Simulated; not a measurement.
# Co3Mo: the cost of one run

Program: an electronic-structure code. Level of theory: DFT PBE, scalar-relativistic, plane waves, PAW. These are calculated values, not measurements.

## Step 1: Starting point

The structure is hexagonal, space group P6_3/mmc (No. 194). The conventional cell has a = 5.125 Å, b = 5.125 Å, c = 4.113 Å, α = 90.00°, β = 90.00°, γ = 120.00°. Co (site symmetry mm2) has 8 Co at 2.50 to 2.62 Å and 4 Mo at 2.55 to 2.56 Å as nearest neighbours. Mo (site symmetry -6m2) has 12 Co at 2.55 to 2.56 Å as nearest neighbours.

Coordinates:

```cif
data_structure
_symmetry_space_group_name_H-M 'P6_3/mmc'
_symmetry_Int_Tables_number 194
_cell_length_a 5.1245
_cell_length_b 5.1245
_cell_length_c 4.1125
_cell_angle_alpha 90.000
_cell_angle_beta 90.000
_cell_angle_gamma 120.000
_cell_volume 93.53
loop_
_atom_site_label
_atom_site_type_symbol
_atom_site_symmetry_multiplicity
_atom_site_Wyckoff_symbol
_atom_site_fract_x
_atom_site_fract_y
_atom_site_fract_z
_atom_site_occupancy
Co1 Co 6 h 0.83730 0.67460 0.25000 1
Mo1 Mo 2 c 0.33333 0.66667 0.25000 1
```

The start is a polymorph listed in a database, not an invented cell.

## Step 2: A first look at the guess

input.yaml

```yaml
crystal:
  lattice:
    - [5.12450122, 0.0, 0.0]
    - [-2.56225061, 4.43794824, 0.0]
    - [0.0, 0.0, 4.11250019]
  atoms:
    - { symbol: Co, position: [0.83729999, 0.67459998, 0.25], spin: 3.0 }
    - { symbol: Co, position: [0.16270001, 0.83729999, 0.75], spin: 3.0 }
    - { symbol: Co, position: [0.32540002, 0.16270001, 0.25], spin: 3.0 }
    - { symbol: Co, position: [0.16270001, 0.32540002, 0.75], spin: 3.0 }
    - { symbol: Co, position: [0.83729999, 0.16270001, 0.25], spin: 3.0 }
    - { symbol: Co, position: [0.67459998, 0.83729999, 0.75], spin: 3.0 }
    - { symbol: Mo, position: [0.33333333, 0.66666667, 0.25] }
    - { symbol: Mo, position: [0.66666667, 0.33333333, 0.75] }
basis:
  ecutwfc: 420
kpoints:
  mp_grid: { grid: [6, 6, 4] }
hamiltonian:
  xc: pbe
scf:
  occupations: { method: gaussian, width: 0.1 }
  lower_state_search: "off"
output:
  forces: true
  stress: true
  eigenvalues: true
  populations: true
magnetization:
  spin_polarized: true
```

The run is started by

```bash
$ dft run input.yaml --threads 1 --pin off --max-ram 2560MiB --backend cpu --events-out ev --progress --plain --runs-dir out
```

Q: Estimate wall time and peak memory on 1 thread of Intel Xeon Platinum 8259CL at 2.50GHz (Skylake/Cascade Lake), shared host.

About 42 s, with a peak of 0.6 GiB.
